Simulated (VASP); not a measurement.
# Settings for SiS₂: self-consistent run

SiS₂, Ibam (no. 72), 6 atoms in the cell. AM05; PAW potentials S, Si (PBE set). VASP 6.6.1.

Wanted: energy within 0.2 meV/atom; levels at the zone centre within 0.003 eV.

What the run is for: comparing ways to start.

Levels at the zone centre: counted from the valence top at that point.

POSCAR:
```
SiS2
1.0
   -2.7820000000      4.7725000000      2.7760000000
    2.7820000000     -4.7725000000      2.7760000000
    2.7820000000      4.7725000000     -2.7760000000
S Si
4 2
Direct
    0.3818000000      0.7088000000      0.0906000000
    0.6182000000      0.2912000000      0.9094000000
    0.8818000000      0.7912000000      0.6730000000
    0.1182000000      0.2088000000      0.3270000000
    0.2500000000      0.2500000000      0.0000000000
    0.7500000000      0.7500000000      0.0000000000
```

## How the run starts

| How the run starts | Energy less reference (meV/atom) | Levels at the zone centre, largest deviation (eV) | Time (s) |
|---|---|---|---|
| from scratch: 14 SCF iterations | 0.00 | 0.0000 | 46 |
| orbitals of a nearby geometry (ISTART 1): 14 + 9 SCF iterations (time of both runs) | 0.00 | 0.0003 | 107 |
| orbitals and density of a nearby geometry: 14 + 13 SCF iterations (time of both runs) | 0.00 | 0.0002 | 126 |
| density of a nearby geometry (ICHARG 1): 14 + 15 SCF iterations (time of both runs) | 0.00 | 0.0002 | 123 |
| orbitals in the old basis (ISTART 2), symmetry off: 14 + 12 SCF iterations (time of both runs) | -0.09 | 0.0003 | 192 |

## Question

For each series: keep the first row unless others stay within the tolerance and take at least 30 % less time, and then take the fastest.

## Answer

- How the run starts: from scratch: 14 SCF iterations

The chosen settings are those of the reference run.

Values of the reference run: Levels at the zone centre: -0.1489, 0, 4.064 eV from the valence top at Gamma.

## The input

INCAR:
```
SYSTEM = SiS2
  GGA = AM
  ISMEAR = 0
  SIGMA = 0.03
  LWAVE = .False.
  LCHARG = .False.
  ISIF = 2
  PREC = Accurate
  LASPH = .True.
  LREAL = .False.
  ALGO = Normal
  EDIFF = 1E-6
  NELM = 120
  GGA_COMPAT = .False.
  ENCUT = 400
  EFERMI = MIDGAP
```

KPOINTS:
```
k-points
0
Gamma
  6 6 6
```

Commands:
```
cat potpaw_PBE.64/S/POTCAR potpaw_PBE.64/Si/POTCAR > POTCAR
mpirun -np 1 vasp_std > vasp.out
```

The chosen input took VASP 6.6.1 46 s on 1 core (Intel Xeon 6975P-C (Granite Rapids)), a shared host.

## An input that fails: restart asked without its files

VASP's message: ERROR: charge density could not be read from file CHGCAR for ICHARG>10.

Changes against the starting input:
```
- NELM = 120
+ NELM = 60
+ ICHARG = 11
```
